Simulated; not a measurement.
A run of the program:

input.yaml

```yaml
crystal:
  lattice:
    - [3.30558441, 0.0, 0.0]
    - [0.0, 3.30558441, 0.0]
    - [0.0, 0.0, 3.30558441]
  atoms:
    - { symbol: Hf, position: [0.0, 0.0, 0.0] }
    - { symbol: Pd, position: [0.5, 0.5, 0.5] }
kpoints:
  mp_grid: { grid: [8, 8, 8] }
  band_path:
    path:
      - [0.0, 0.0, 0.0]
      - [0.0, 0.5, 0.0]
      - [0.5, 0.5, 0.0]
      - [0.0, 0.0, 0.0]
      - [0.5, 0.5, 0.5]
      - [0.0, 0.5, 0.0]
    npoints: 8
scf:
  occupations: { method: fermi_dirac, width: 0.05 }
hamiltonian:
  xc: lda
  pseudopotentials: { kind: all_electron, lapw: { basis_error: 0.001 } }
output:
  forces: true
  stress: true
  eigenvalues: true
```

Potentials or basis: all-electron LAPW, scalar-relativistic.

Launch:

```bash
$ dft run input.yaml --threads 1 --pin off --max-ram 3072MiB --backend cpu --events-out ev --progress --plain --runs-dir out
```

Hardware: 1 thread of Intel(R) Xeon(R) Platinum 8488C (Sapphire Rapids), with other jobs on the host.

Question: How long does it take, and how much memory?

Answer: It took 17 s on 1 thread of Intel(R) Xeon(R) Platinum 8488C (Sapphire Rapids), on a shared host, peak memory 0.37 GiB. Counts: scf iterations 12, plane waves 341, k points 35, bands 39.
